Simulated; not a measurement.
# Elastic constants of Ga$_{2}$Pt at 6 GPa (stress–strain coefficients): input and output

These are results of DFT PBEsol, scalar-relativistic, plane waves, PAW, not measurements.

Launched with:
```bash
dft run input.yaml --threads 1 --pin off --max-ram 3072MiB --backend cpu --events-out ev --progress --plain --runs-dir out
```

Input (bare energies are in eV):
```yaml
crystal:
  lattice:
    - [0.0, 2.9209284621, 2.9209284621]
    - [2.9209284621, 0.0, 2.9209284621]
    - [2.9209284621, 2.9209284621, 0.0]
  atoms:
    - { symbol: Ga, position: [0.25, 0.25, 0.25] }
    - { symbol: Ga, position: [0.75, 0.75, 0.75] }
    - { symbol: Pt, position: [0.0, 0.0, 0.0] }
basis:
  ecutwfc: 420
kpoints:
  mp_grid: { grid: [12, 12, 12] }
hamiltonian:
  xc: pbesol
scf:
  occupations: { method: fermi_dirac, width: 0.15 }
output:
  forces: true
  stress: true
  eigenvalues: true
elastic:
  mode: relaxed_ion
  amplitude: 0.005
  stencil: two_point
```

From the output:
```
--- Elastic constants: 2 strain directions × 2 members + reference (group order 48) ---
  dense FFT box of the reference and of every strained cell: 30×30×30
  strains applied: 11, 23; error gains: componentwise 1.00 (the most a stress slope's error grows in a printed constant), spectral 1.73 (1 for all six strains in a standard setting)
  C = ∂σ_k/∂η_j (tension-positive GPa; Voigt order 11 22 33 23 13 12):
       180.145    151.744    151.744      0.000      0.000      0.000
       151.744    180.145    151.744      0.000      0.000      0.000
       151.744    151.744    180.145      0.000      0.000      0.000
         0.000     -0.000     -0.000     28.507     -0.000     -0.000
         0.000     -0.000      0.000      0.000     28.507     -0.000
        -0.000      0.000     -0.000      0.000     -0.000     28.507
  reference stress σ⁰ (GPa):     -6.003     -6.003     -6.003      0.000     -0.000     -0.000
  C* (energy form; C + prestress term) asymmetry max|C*_kj − C*_jk| = 5.684e-14 GPa — a small one proves nothing (zero by symmetry where the batch's group is 432, −43m or m−3m); a large one is finite-difference/SCF noise where every solve ...
  moduli (Voigt/Reuss/Hill, GPa): K = 161.21/161.21/161.21   G = 22.78/20.32/21.55   E = 61.90   ν = 0.436
  mechanically stable: yes (min eigenvalue of sym C = 28.40 GPa)
  strain η (Voigt 11):  stress-route row diagonal C_11 = 180.15 GPa, energy-path curvature d²(F+E_count+ΔE)/dδ²/Ω₀ = 180.18 GPa
         δ    σ_11 (GPa) F (eV) n_scf n_hpsi n_pw
    -5.000e-3      -6.9169      -19871.9525306       9   92245    982   relax 0 steps, max|allowed force component| 1.11e-16 eV/Å
     5.000e-3      -5.1154      -19871.9712104       6   76298    992   relax 0 steps, max|allowed force component| 1.11e-16 eV/Å
  strain η (Voigt 23):  stress-route row diagonal C_44 = 28.51 GPa, energy-path curvature d²(F+E_count+ΔE)/dδ²/Ω₀ = 31.53 GPa
         δ    σ_23 (GPa) F (eV) n_scf n_hpsi n_pw
    -5.000e-3      -0.1425      -19871.9624459       3   97124    988   relax 3 steps, max|allowed force component| 1.53e-6 eV/Å
     5.000e-3       0.1425      -19871.9624459       3  101910    988   relax 2 steps, max|allowed force component| 5.43e-6 eV/Å
```

It took 2.3 min on 1 thread of Arm Neoverse V2 (shared host), peak memory 0.6 GiB.

In a metal, frequencies and elastic constants depend on the k mesh and the smearing, soft modes and shear constants most. Spin–orbit coupling is left out, which can shift energies with elements as heavy as these. Other phases may be more stable at this pressure.